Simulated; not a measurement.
TaAgO3: a vibration from a frozen displacement

Computed with DFT PBEsol, scalar-relativistic, plane waves, PAW. Settings: plane waves to 420 eV, k-mesh 8×8×8 (Γ-centred), Gaussian smearing 0.05 eV. Spin–orbit coupling is left out, which matters for the heavy elements here. No spin polarisation. Energies are free energies at this smearing, counted from the undisturbed cell; pressure is positive in compression.

The starting cell (as given, not relaxed at this level; it stands at -7.4 GPa, and it needn't be the usual structure):

```
Ta Ag O
1.0
     3.99937    0.00000    0.00000
     0.00000    3.99937    0.00000
     0.00000    0.00000    3.99937
Ta Ag O
1 1 3
Cartesian
  0.0000 0.0000 0.0000
  1.9997 1.9997 1.9997
  0.0000 0.0000 1.9997
  0.0000 1.9997 0.0000
  1.9997 0.0000 0.0000
```

Every Ag atom is moved by x along the Cartesian unit vector (0.577, 0.577, 0.577); the cell and all other atoms stay fixed. The cell's volume is 63.97 Å³; the moved atoms weigh 107.868 u together and the others 228.945 u. Some rows repeat others by symmetry and weren't run.

```
  x (Å)  ΔE (meV/cell) total force on the moved atoms along the move (eV/Å) pressure (GPa)
-0.3000          29.83                                                0.2699         -6.2704
-0.2625          20.93                                                0.2070         -6.5460
-0.2250          14.16                                                0.1559         -6.7784
-0.1875           9.11                                                0.1147         -6.9702
-0.1500           5.46                                                0.0818         -7.1240
-0.1125           2.91                                                0.0554         -7.2415
-0.0750           1.24                                                0.0341         -7.3245
-0.0375           0.30                                                0.0163         -7.3738
 0.0000           0.00                                                0.0000         -7.3902
 0.0375           0.30                                               -0.0163         -7.3738
 0.0750           1.24                                               -0.0341         -7.3245
 0.1125           2.91                                               -0.0554         -7.2415
 0.1500           5.46                                               -0.0818         -7.1240
 0.1875           9.11                                               -0.1147         -6.9702
 0.2250          14.16                                               -0.1559         -6.7784
 0.2625          20.93                                               -0.2070         -6.5460
 0.3000          29.83                                               -0.2699         -6.2704
```

**Question.** What frequency belongs to this motion?

**Answer.** The force constant is k = −dF/dx = 0.434 eV/Å², from the parabola through x = -0.0375, 0 and 0.0375. In every cell the moved atoms swing against the rest, so the mass is μ = m₁m₂/(m₁ + m₂) = 73.322 u, and ν̃ = 521.5 cm⁻¹ × √(|k|/μ) = 40 cm⁻¹, at this cell's pressure of -7.4 GPa. The pattern needn't be a normal mode: ν̃² is then a weighted mean of the squared nonzero frequencies at the zone centre of this cell, taken without macroscopic field, so it lies between the lowest and the highest of them.

**Question.** How far does the harmonic law reach?

**Answer.** At x = -0.300 Å, kx²/2 = 19.54 meV against the computed 29.83 meV (+52.7 %): the well stiffens in this direction at large amplitude.

Many cubic perovskites lower their energy by tilts or polar distortions; a scan of this one displacement doesn't rule them out.

Timing: 9 of the runs behind this (PBEsol single point; inputs of 5 atoms) needed 1.9 to 5.7 s of wall time each (median 5.5 s), on one thread (processor not recorded). The program was a development build.
